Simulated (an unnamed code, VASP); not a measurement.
Given: the input of a run of VASP 6.6.1 on Co.

The input INCAR:

```
  ALGO = Normal
  EDIFF = 1E-7
  ENCUT = 520
  GGA = PS
  ISIF = 2
  ISMEAR = -1
  ISPIN = 2
  LASPH = T
  LCHARG = F
  LMAXMIX = 4
  LORBIT = 11
  LREAL = F
  LWAVE = F
  MAGMOM = 2 2 2 2
  NBANDS = 30
  NELM = 100
  PREC = Accurate
  SIGMA = 0.05
```

Contents of KPOINTS:

```
k-points
0
Gamma
  12 12 4
```

The input POSCAR:

```
Co
1.0
    2.4201280013      0.0000000000      0.0000000000
   -1.2100640007      2.0958923296      0.0000000000
    0.0000000000      0.0000000000      7.9231214745
Co
4
Direct
    0.6666666667      0.3333333333      0.7500000000
    0.0000000000      0.0000000000      0.5000000000
    0.3333333333      0.6666666667      0.2500000000
    0.0000000000      0.0000000000      0.0000000000
```

Potentials or basis: VASP PAW PBE potentials, release 64 (Co).

The run is started by

```sh
$ cat potpaw_PBE.64/Co/POTCAR > POTCAR
$ mpirun -np 1 vasp_std > vasp.out
```

Task: Set up the same calculation for the unnamed code. Potentials there: unnamed-code PAW.

Result: As run (the cutoff follows the program's own potentials):

The input input.yaml:

```yaml
crystal:
  lattice:
    - [2.4201280013, 0.0, 0.0]
    - [-1.2100640007, 2.0958923296, 0.0]
    - [0.0, 0.0, 7.9231214745]
  atoms:
    - { symbol: Co, position: [0.6666666667, 0.3333333333, 0.75], spin: 2.0 }
    - { symbol: Co, position: [0.0, 0.0, 0.5], spin: 2.0 }
    - { symbol: Co, position: [0.3333333333, 0.6666666667, 0.25], spin: 2.0 }
    - { symbol: Co, position: [0.0, 0.0, 0.0], spin: 2.0 }
hamiltonian:
  xc: pbesol
  pseudopotentials: { kind: paw }
magnetization:
  spin_polarized: true
kpoints:
  mp_grid: { grid: [12, 12, 4] }
scf:
  occupations: { method: fermi_dirac, width: 0.05 }
output:
  forces: true
  stress: true
  eigenvalues: true
```

Potentials or basis: unnamed-code PAW.

Run with:

```bash
$ dft run input.yaml --threads 1 --pin off --max-ram 3584MiB --backend cpu --events-out ev --progress --plain --runs-dir out
```

Both were run:

|  | VASP | unnamed code | unnamed code less VASP |
| --- | --- | --- | --- |
| gap on the k mesh at the Fermi level (eV) | none | none | - |
| pressure (GPa) | 7.7 | 8.9 | +1.20 |
| largest component of the traceless stress (GPa) | 2.55 | 2.66 | +0.110 |
| net moment per atom (μB) | 1.55 | 1.56 | +0.009 |
| size of the moment on the site where the two differ most (μB) | 1.56 | 1.63 | +0.067 |

Site moments also hang on the region over which each program counts them. A gap of «none» marks a metal or a gap that the smearing closes. The two sets of potentials don't hold the same shells in valence.

Caveats: the PAW data sets were made with another functional, which shifts forces and pressure a little (VASP); the PAW data sets come from PBE, with cores solved anew for the run's functional, which leaves a small shift of forces and pressure (unnamed code).

Cost of the runs:

- unnamed code: 16 s of wall time on 1 thread of an Intel Xeon at 2.3 GHz, started by `dft run input.yaml --threads 1 --pin off --max-ram 3584MiB --backend cpu --events-out ev --progress --plain --runs-dir out`.

Each time is that of a single run on a shared host, so it is rough. A run may also have computed things that aren't shown. The unnamed code was a development build. These times show the scale of the cost.
